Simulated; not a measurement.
All-electron card of TiGa

```
Ti Ga
1.0
     2.79596    0.00000    0.00000
     0.00000    2.79596    0.00000
     0.00000    0.00000    3.95289
Ti Ga
1 1
Cartesian
  1.3980 1.3980 1.9764
  0.0000 0.0000 0.0000
```

Atom numbers follow the list: Ti1, Ga2.

Structure from Materials Project entry mp-2767 (possibly hypothetical), not relaxed further.

Spin polarisation is left out, and whether a magnetic state lies lower isn't shown here.

Methods: DFT, r2SCAN, all-electron LAPW, scalar-relativistic; DFT, r2SCAN, PAW with the program's default frozen-core files, scalar-relativistic.

For LAPW: a Γ-centred 15×15×10 k mesh, Fermi–Dirac smearing of 0.05 eV, basis error target 0.25 meV/atom, no spin polarisation. PAW takes a cutoff of 500 eV at this cell (files made with PBE, cores remade for this functional). The runs share mesh, smearing and spin set-up. Values come from LAPW unless marked.

```yaml
Pressure_at_this_cell: -0.11 GPa
Band_gap: "none: with an odd electron count and no spin polarisation the bands can't all be full, a metal in this set-up (spin order or a larger cell could open a gap)"
Stress_xx_yy_zz_compression_positive: -0.14, -0.14, -0.04 GPa
Density_of_states_at_the_Fermi_level_0.2_eV_bin: 1.24 states/eV per cell
Löwdin_charges_with_0.05_e_of_the_cell_spilling_out_of_the_atomic_basis_so_their_sizes_and_signs_hang_on_that_basis: Ti1 0.66, Ga2 -0.61 e
Bader_charges_from_the_PAW_run: Ti1 +0.95, Ga2 -0.95 e
Volume_per_atom: 15.45 Å³
```

Run times: of two timed runs behind this (inputs of 2 atoms), the shorter needed 28 s of wall time and the longer 66 s, on one thread (processor not recorded). The program was a development build.
